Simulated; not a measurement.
**Calculated gradients around a point defect for PbS with Sc replacing Pb**

Defect: Sc replacing Pb, cell charge +1, 54 atoms; a supercell of PbS (rock salt type, Fm-3m) built from a COD entry (the entry's cell lengths or inner coordinates differ somewhat from later room-temperature determinations), with all atoms left at the host's positions.

Space group Fm-3m (No. 225); a = 17.7945 Å.

| site | Wyckoff | site symmetry | x | y | z |
| --- | --- | --- | --- | --- | --- |
| Sc | 4a | m-3m | 0.0000 | 0.0000 | 0.0000 |
| Pb2 | 48h | m.m2 | 0.1667 | 0.1667 | 0.0000 |
| Pb5 | 32f | .3m | 0.3333 | 0.1667 | 0.1667 |
| Pb15 | 24e | 4m.m | 0.5000 | 0.5000 | 0.3333 |
| S28 | 32f | .3m | 0.1667 | 0.1667 | 0.1667 |
| S30 | 24e | 4m.m | 0.5000 | 0.5000 | 0.1667 |
| S32 | 48i | m.m2 | 0.5000 | 0.3333 | 0.3333 |
| S41 | 4b | m-3m | 0.5000 | 0.5000 | 0.5000 |

One atom of each set is listed; the run and its k-mesh use a cell of 54 atoms with edges of 12.58, 12.58, 12.58 Å.

The numbers come from a DFT calculation (PBE, plane waves and PAW, scalar-relativistic, 420 eV cutoff, Γ-centred 2×2×2 k-points, Fermi–Dirac smearing 0.01 eV, cell charge +1).

Conventions: |V_zz| ≥ |V_yy| ≥ |V_xx|, η = (V_xx − V_yy)/V_zz, C_Q = eQV_zz/h.

Moments used: Q(45Sc) = -220.0 mb; Q(33S) = -69.40 mb. A dash for C_Q marks nuclei without such a moment.

(1) List the sites by distance from the defect with their parameters.

## Answers

(1) The run is not spin-polarised.

```json
{"site": "Sc", "atoms alike": "1", "distance (Å)": "0.00", "to the next image (Å)": "12.58", "V_zz (10²¹ V/m²)": "0.00", "η": "–", "C_Q (MHz)": "0"}
{"site": "S30", "atoms alike": "6", "distance (Å)": "2.97", "to the next image (Å)": "10.69", "V_zz (10²¹ V/m²)": "0.59", "η": "0.00", "C_Q (MHz)": "-0.988"}
{"site": "Pb2", "atoms alike": "12", "distance (Å)": "4.19", "to the next image (Å)": "8.39", "V_zz (10²¹ V/m²)": "-2.62", "η": "0.60", "C_Q (MHz)": "–"}
{"site": "S28", "atoms alike": "8", "distance (Å)": "5.14", "to the next image (Å)": "8.90", "V_zz (10²¹ V/m²)": "0.030", "η": "0.00", "C_Q (MHz)": "-0.050"}
{"site": "Pb15", "atoms alike": "6", "distance (Å)": "5.93", "to the next image (Å)": "9.38", "V_zz (10²¹ V/m²)": "7.20", "η": "0.00", "C_Q (MHz)": "–"}
{"site": "S32", "atoms alike": "12", "distance (Å)": "6.63", "to the next image (Å)": "6.63", "V_zz (10²¹ V/m²)": "-0.36", "η": "0.37", "C_Q (MHz)": "0.612"}
{"site": "Pb5", "atoms alike": "8", "distance (Å)": "7.26", "to the next image (Å)": "7.26", "V_zz (10²¹ V/m²)": "-0.028", "η": "0.00", "C_Q (MHz)": "–"}
{"site": "S41", "atoms alike": "1", "distance (Å)": "8.90", "to the next image (Å)": "8.90", "V_zz (10²¹ V/m²)": "0.00", "η": "–", "C_Q (MHz)": "0"}
```

In the pure host every site is cubic and has no gradient, so all of these come from the defect and its images; values under about 0.05 can also be numerical noise.

The impurity has 6 S at 2.97 Å.

The defect repeats with the cell of 54 atoms, so it feels its images. S32, Pb5 and S41 lie about as near to a second image as to the first, so V_zz and η there (zeros too) aren't those beside a lone defect. A uniform background compensates the cell's charge. Spin–orbit coupling is left out, which by the program's warning shifts gradients at and beside heavy atoms such as Pb by some per cent, and by up to a factor of two. With a gap of 0.5 eV on this mesh, small gradients can still move by 0.1 × 10²¹ V/m² or more as the k-mesh gets denser. The neighbours have not yet relaxed around the defect (largest force 1.4 eV/Å), and relaxing can change the values around it severalfold.

The run took 47 s of wall time (2.9 min of CPU time) and 6.4 GiB at its peak, on 4 threads of Intel Xeon Platinum 8259CL CPU @ 2.50GHz (Skylake/Cascade Lake) (x86_64; 16 cores open to the job, memory cap 8.0 GiB, no GPU), a shared host with a load of 0.6 a core.
